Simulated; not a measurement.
**Relaxation of SnAs**

Computed with DFT PBEsol, scalar-relativistic, plane waves, PAW. Settings: 420 eV cutoff, 14×14×14 k-mesh, Gaussian smearing of 0.10 eV, no spin polarisation.

What was changed: relaxed at 25 GPa.

A cell with an odd number of electrons and no spin polarisation is a metal by construction and may be lower with spin.

Other phases may be more stable at this pressure.

Command:

```bash
dft run input.yaml --threads 1 --pin off --max-ram 2560MiB --backend cpu --events-out ev --progress --plain --runs-dir out
```

Input:

```yaml
crystal:
  lattice:
    - [0.0, 2.669735174, 2.669735174]
    - [2.669735174, 0.0, 2.669735174]
    - [2.669735174, 2.669735174, 0.0]
  atoms:
    - { symbol: Sn, position: [0.0, 0.0, 0.0] }
    - { symbol: As, position: [0.5, 0.5, 0.5] }
basis:
  ecutwfc: 420
kpoints:
  mp_grid: { grid: [14, 14, 14] }
hamiltonian:
  xc: pbesol
scf:
  occupations: { method: gaussian, width: 0.1 }
output:
  forces: true
  stress: true
  eigenvalues: true
relax:
  adjacent_minimum: "off"
  f_tol: 0.008
  max_steps: 50
  cell: { stress_tol: 0.08, p_target: 25.0 }
```

F is the free energy. Steps run on the plane waves of an earlier cell, but the last one, and at times one on the way, on a freshly chosen basis, so a repeated geometry can differ a little in energy. The relaxation lowers the enthalpy F + PV at the target pressure, so F itself can rise.

Steps:

```csv
step,F − F(1) (eV),largest force component (eV/Å),V (Å³/atom),P (GPa)
1,0.0000,0.000,19.028,23.86
2,0.1010,0.000,18.708,26.86
3,0.0373,0.000,18.906,24.99
4,0.0374,0.000,18.906,24.99
```

Relaxed structure:

```cif
data_structure
_symmetry_space_group_name_H-M 'P 1'
_symmetry_Int_Tables_number 1
_cell_length_a 3.7674
_cell_length_b 3.7674
_cell_length_c 3.7674
_cell_angle_alpha 60.000
_cell_angle_beta 60.000
_cell_angle_gamma 60.000
_cell_volume 37.81
loop_
_atom_site_label
_atom_site_type_symbol
_atom_site_fract_x
_atom_site_fract_y
_atom_site_fract_z
_atom_site_occupancy
Sn1 Sn 0.00000 0.00000 0.00000 1
As1 As 0.50000 0.50000 0.50000 1
```

The structure is cubic, space group Fm-3m (No. 225). Conventional cell: a = 5.328 Å, b = 5.328 Å, c = 5.328 Å, α = 90.00°, β = 90.00°, γ = 90.00°. Sn (site symmetry m-3m) has 6 As at 2.66 Å as nearest neighbours. As (site symmetry m-3m) has 6 Sn at 2.66 Å as nearest neighbours.

The run converged. Time: 29 s on 1 thread of Arm Neoverse N1, with other jobs on the host, peak memory 0.37 GiB.